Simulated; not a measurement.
# S-33 NMR of the central transition in K₂SO₄

Cell: a Materials Project structure (computed, not necessarily an observed phase), atoms as given.

Space group Cmcm (No. 63); a = 5.8858, b = 9.8769, c = 7.8667 Å.

```
site  Wyckoff  site symmetry       x       y       z
  K1       4c            m2m  0.5000  0.1904  0.7500
  K2       4a          2/m..  0.0000  0.0000  0.0000
   S       4c            m2m  0.5000  0.1521  0.2500
  O7       8g            ..m  0.2948  0.0644  0.2500
  O8       8f            m..  0.5000  0.2381  0.4031
```

One atom of each set is listed; the run and its k-mesh use a cell of 14 atoms with edges of 5.75, 5.75, 7.87 Å.

The numbers come from a DFT calculation (r2SCAN, plane waves and PAW, scalar-relativistic, 500 eV cutoff, Γ-centred 4×4×3 k-points, Fermi–Dirac smearing 0.02 eV).

S-33 has I = 3/2 and Q = -69.40 mb (Pyykkö 2018); at 9.4 T its Larmor frequency is ν₀ = 30.8 MHz. Only the quadrupole interaction is simulated: positions count from each site's isotropic chemical shift, and J coupling is left out, as are shift anisotropy and dipolar coupling, which fast spinning averages.

(1) What does the S-33 spectrum (fast magic-angle spinning) show for each site?

Answers

(1) 

```csv
site,first shell,C_Q (MHz),η,P_Q (MHz),δ_QIS (ppm),breadth (kHz)
S,4 O at 1.47–1.49 Å,0.864,0.94,0.982,-25.5,1.74
```

δ_QIS = −(ν_Q²/30ν₀²)[I(I+1) − 3/4](1 + η²/3) × 10⁶ ppm with ν_Q = 3|C_Q|/[2I(2I−1)]; it falls as 1/B₀² in ppm, and the breadth as 1/B₀ in kHz.

The largest force is 0.3 eV/Å, so the atoms aren't at the calculated equilibrium and relaxing them would move these values.

The run behind this (14 atoms in its input) took 44 s of wall time on one thread of Arm Neoverse V1. The command was `dft run input.yaml --threads 1 --pin off --max-ram 2560MiB --backend cpu --events-out ev --progress --plain --runs-dir out`. The host was shared with other jobs. The program was a development build.
